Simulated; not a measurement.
## KI and KBr in the caesium chloride type

Computed with DFT PBE, scalar-relativistic, plane waves, PAW. Settings: cutoff 420 eV, Γ-centred meshes spaced at most about 0.3 Å⁻¹ (2π included), Gaussian smearing. No spin polarisation.

The zero of energy is the elements' standard structures at the same level; no fitted shifts are applied. The references include crystalline Br.

KI in the caesium chloride type (Pm-3m (No. 221); Materials Project) has a = 4.340 Å, 40.87 Å³/atom, shortest distance 3.76 Å (K–I), formation energy -1.433 eV/atom, a gap of 3.25 eV on its mesh:

```xyz
2
Lattice="4.3400 0.0000 0.0000 0.0000 4.3400 0.0000 0.0000 0.0000 4.3400" Properties=species:S:1:pos:R:3 pbc="T T T"
K     0.0000    0.0000    0.0000
I     2.1700    2.1700    2.1700
```

Question: Predict cell, gap and energy of KBr in the same type.

Answer: KBr (Materials Project) has a = 4.039 Å, 32.94 Å³/atom, shortest distance 3.50 Å (K–Br), formation energy -1.696 eV/atom, a gap of 3.87 eV on its mesh. The volume per atom changes by -19.4 % and the formation energy by -0.264 eV/atom (from unrounded values). The gap widens by 0.62 eV. The covalent radius goes from 1.39 Å (I) to 1.20 Å (Br), a change of -0.19 Å, and the nearest contact of that site goes from 3.76 Å (I–K) to 3.50 Å (Br–K); the electronegativity goes from 2.66 to 2.96. The lowest form of KI computed here is another, rock salt type, Fm-3m (COD), 70 meV/atom lower. The lowest form of KBr computed here is another, rock salt type, Fm-3m (COD), 73 meV/atom lower.

```cif
data_structure
_symmetry_space_group_name_H-M 'Pm-3m'
_symmetry_Int_Tables_number 221
_cell_length_a 4.0388
_cell_length_b 4.0388
_cell_length_c 4.0388
_cell_angle_alpha 90.000
_cell_angle_beta 90.000
_cell_angle_gamma 90.000
_cell_volume 65.88
loop_
_atom_site_label
_atom_site_type_symbol
_atom_site_symmetry_multiplicity
_atom_site_Wyckoff_symbol
_atom_site_fract_x
_atom_site_fract_y
_atom_site_fract_z
_atom_site_occupancy
K1 K 1 b 0.50000 0.50000 0.50000 1
Br1 Br 1 a 0.00000 0.00000 0.00000 1
```

These runs have no spin–orbit coupling, which can matter for I. Kohn–Sham gaps at this level usually fall short of measured ones. The missing spin–orbit coupling can work the other way here. The reference forms of Br and I are held partly by dispersion forces, which this level lacks. A cell with a lower form of its own composition isn't stable at this level. Some types were kept out of the candidates beforehand, so the set may lack a known form.
